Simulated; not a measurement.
## Ta2C: how the energy converges with the cutoff

Ta2C, P1, a = 3.127 Å, b = 3.062 Å, c = 4.984 Å, α, β, γ = 90.4°, 89.1°, 119.7°. The program: PBE, PAW, cutoff varied, Γ-centred 10×10×6 mesh on 3 atoms, Gaussian smearing 0.10 eV; no spin polarisation. Single points at one geometry with displaced atoms, the cutoff alone changed; ΔE is the energy at zero smearing over the run at 600 eV. The runs up to 350 eV lie under the cutoff recommended for these PAW datasets.

```
cutoff (eV)  ΔE (meV/atom)
        200              ?
        250         239.31
        300          55.66
        350          14.73
        420           1.52
```

Problem. Assume ΔE falls exponentially with the cutoff, fit y = ln ΔE against x, the cutoff in eV, to the other rows, and predict the missing value.

Solution. y = 5.478, 4.019, 2.690, 0.419. Means x = 330.0, y = 3.1515; Σ(Δx)² = 15800, ΣΔxΔy = -467.3; the slope is their ratio. y = 12.91 − 0.02958 x, a factor of ten per 78 eV. At 200 eV this gives ΔE = 1090.07 meV/atom. The run gave 1255.76, a ratio of 0.87. Between neighbouring rows the decay runs from a factor of ten per 69 eV to one per 87 eV, so one exponential is only a rough guide.

Run times: 6 of the runs behind this (PBE single point; inputs of 3 atoms) needed 3.6 to 14 s of wall time each (median 6.6 s), on 2 threads (processor not recorded). The program was a development build.
